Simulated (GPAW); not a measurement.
The system is NbRh.

```
Rh Nb
1.0
     4.51000    0.00000    0.00000
     0.00000    2.81300    0.00000
     0.00000    0.00000    4.80800
Rh Nb
2 2
Direct
  0.75000 0.50000 0.32800
  0.25000 0.50000 0.67200
  0.75000 0.00000 0.81800
  0.25000 0.00000 0.18200
```

Base run:

| Quantity | Value |
| --- | --- |
| Program | GPAW 26.7.0 |
| Functional | r2SCAN |
| Potentials or basis | GPAW PAW data sets (gpaw-data 1.2.1) |
| Cutoff | 600 eV |
| Basis | pw |
| k mesh | 5 × 7 × 5 |
| Occupations | fermi-dirac, width 0.05 eV |
| Spin | no spin polarisation |
| Hubbard terms | Nb d U = 3 eV, Rh d U = 3 eV |

Its results: band gap on the k mesh none (metal or under the smearing width); pressure 9.9 GPa; largest force 0.920 eV/Å.

Q: The run is repeated on the same cell with these changes: hubbard terms from Nb d U = 3 eV, Rh d U = 3 eV to none. What comes out?

A: Band gap on the k mesh none (metal or under the smearing width); pressure 8.3 GPa; largest force 0.773 eV/Å.

Caveats: the PAW data sets were made with another functional, which shifts forces and pressure a little; U without spin polarisation on a metal has little footing (some runs); the U is typed as a test and isn't derived for this compound (some runs).

Wall-clock times with 4 atoms in the input: r2SCAN+U single point, 5.9 min on one thread of Arm Neoverse V2; r2SCAN single point, 6.8 min on one thread of Intel Xeon Platinum 8259CL (Skylake/Cascade Lake). This isn't a like-for-like benchmark. The hosts were shared with other jobs, which can slow a run.
